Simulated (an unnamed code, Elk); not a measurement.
## TiRh (Pm-3m): two all-electron programs compared

```yaml
crystal:
  lattice:
    - [3.11520, 0.00000, 0.00000]
    - [0.00000, 3.11520, 0.00000]
    - [0.00000, 0.00000, 3.11520]
  atoms:
    - { symbol: Ti, position: [0.50000, 0.50000, 0.50000] }
    - { symbol: Rh, position: [0.00000, 0.00000, 0.00000] }
```

Cell and positions are as listed in the database, not relaxed. Both programs use PBEsol, scalar-relativistic bands, a 10×10×10 mesh for the density and a 16×16×16 mesh for the levels. Elk 11.2.3 with local patches: APW+lo, RKmax 7.5, extra and conduction local orbitals on the fine mesh. The unnamed code: LAPW with a basis error target of 1 meV/atom.

Problem. How do the interband spectra along x compare, as means of ε₂ over windows of 3 eV (independent particles; Gaussian lines of σ = 0.15 eV in the unnamed code, Lorentzian lines of half width 0.11 eV in Elk)?

Solution. 

```tsv
window (eV)	Elk	unnamed code	unnamed code/Elk
3 to 6	15.76	16.38	1.04
6 to 9	2.69	2.53	0.94
9 to 12	1.86	1.81	0.97
12 to 15	1.86	1.87	1.00
15 to 18	1.63	1.64	1.01
18 to 21	1.42	1.44	1.01
21 to 24	0.81	0.80	0.99
24 to 27	0.67	0.67	1.00
```

Lorentzian tails move some weight between windows, most of all next to a gap or a strong peak.

Problem. And the Drude plasma energy along x?

Solution. Elk's sum at the mesh points (smearing 0.11 eV) gives 5.65 eV, the unnamed code's at the mesh points (smearing 0.054 eV) 5.89 eV, and a sum over the unnamed code's slopes with each state quadratic over its cell 5.91 eV. Sums at mesh points hang on mesh and smearing, so their spread is mostly sampling and not basis.

Keep in mind: cell far from its zero-pressure volume under this functional; these sums move with the mesh, by several per cent and more for small sheets.

Wall-clock with 2 atoms in the input: PBEsol band structure in the unnamed code, 78 s, on one thread of Intel Xeon Platinum 8375C (Ice Lake). Time covers all that its run computed. The hosts were shared, and the unnamed code was a development build.
